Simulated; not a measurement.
TaMo under strains and displacements

Method: DFT PBEsol, scalar-relativistic, plane waves, PAW.

Settings: cutoff 420 eV, Γ-centred mesh 16×16×10 on the computed 2-atom cell, Gaussian smearing of 0.10 eV; no spin polarisation.

Reference cell:

```
Ta Mo
1.0
     1.60971   -2.32940    0.00000
     1.60971    2.32940    0.00000
     0.00000    0.00000    4.45999
Ta Mo
1 1
Cartesian
  1.6097 0.0000 2.2300
  0.0000 0.0000 0.0000
```

Each variant moves atoms of this cell by the vectors given, if any (Å), and then applies a symmetric strain (tensor components, Cartesian axes). The reference cell isn't relaxed at this level. Energies are per atom at zero smearing, counted from the lowest variant. Pressure is positive in compression.

1. strain (xx yy zz yz xz xy, %) 3.68 2.44 4.20 0.00 0.00 0.00
2. strain (xx yy zz yz xz xy, %) -1.32 6.31 3.05 0.00 0.00 0.00
3. strain (xx yy zz yz xz xy, %) -0.91 -5.75 5.67 0.00 0.00 0.00
4. strain (xx yy zz yz xz xy, %) 2.30 1.87 -3.91 0.00 0.00 0.00
5. strain (xx yy zz yz xz xy, %) 1.51 3.03 1.74 -1.00 0.00 0.00
6. strain (xx yy zz yz xz xy, %) -0.93 0.50 0.64 0.00 0.00 0.00; moves: Ta1 (-0.060, 0.000, 0.000); Mo2 (0.060, 0.000, 0.000)
7. strain (xx yy zz yz xz xy, %) -4.47 1.27 -4.98 0.00 0.00 0.00; moves: Ta1 (0.000, -0.100, 0.000); Mo2 (0.000, 0.100, 0.000)

```
variant  ΔE (meV/atom) P (GPa) largest force (eV/Å) space group
      1          145.6   -23.45                  0.00         Cmmm
      2          110.5   -18.88                  0.00         Cmmm
      3           11.9    -1.68                  0.00         Cmmm
      4            0.0    -4.26                  0.00         Cmmm
      5           55.2   -17.02                  0.00         C2/m
      6            5.8    -4.91                  0.90         Amm2
      7          141.2    19.80                  1.57         Amm2
```

Spin–orbit coupling is left out, which can shift energies with elements as heavy as these.

Time and hardware: 7 timed runs behind this (PBEsol single point; inputs of 2 atoms) took 15 to 36 s of wall time each (median 20 s), on one thread (processor not recorded). Launch command: `dft run input.yaml --threads 1 --pin off --max-ram 1331MiB --backend cpu --events-out ev --progress --plain --runs-dir out`. The program was a development build.
